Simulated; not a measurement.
The system is LiO.

```
CELL_PARAMETERS angstrom
2.53812 0.00000 0.00000
0.00000 2.53812 0.00000
0.00000 0.00000 2.53812
ATOMIC_POSITIONS crystal
O 0.00000 0.00000 0.00000
Li 0.50000 0.50000 0.50000
```

The cell comes from a database or a generator and needn't be the stable form of this composition.

* Program: an electronic-structure code
* Task: single point
* Functional: PBE
* Potentials or basis: all-electron LAPW, scalar-relativistic
* Cutoff: 238 eV (chosen from the basis error)
* Basis error allowed: 0.001 eV/atom
* k mesh: 10 × 10 × 10
* Occupations: fermi-dirac, width 0.05 eV
* Spin: no spin polarisation

On this cell: pressure -4.3 GPa; largest force zero by symmetry; band gap on the k mesh none (metal or under the smearing width).

The same run follows on a disturbed copy (atoms moved at random, drawn with an rms of 0.05 Å):

```
O Li
1.0
     2.53812    0.00000    0.00000
     0.00000    2.53812    0.00000
     0.00000    0.00000    2.53812
O Li
1 1
Direct
  0.99452 0.00908 0.99971
  0.48069 0.49336 0.50231
```

**Question.** What changes?

**Answer.** The energy (extrapolated to zero smearing) moves by +0.9 meV/atom; pressure -4.2 GPa; largest force 0.062 eV/Å; band gap on the k mesh none (metal or under the smearing width).

Forces on the atoms (eV/Å):
```
O   -0.041 -0.046  0.008
Li   0.041  0.046 -0.008
```

Stress tensor (GPa, compression positive):
```
-4.26  0.10 -0.02
 0.10 -4.27 -0.02
-0.02 -0.02 -4.20
```

Caveats: an odd number of electrons without spin polarisation forces a metal; a magnetic or distorted state may lie lower.

Of two timed runs behind this (PBE single point; inputs of 2 atoms), the shorter took 4.9 s of wall time and the longer 44 s, on one thread of Intel Xeon Platinum 8488C (Sapphire Rapids). Launch command: `dft run input.yaml --threads 1 --pin off --max-ram 3072MiB --backend cpu --events-out ev --progress --plain --runs-dir out`. The hosts were shared with other jobs. The program was a development build.
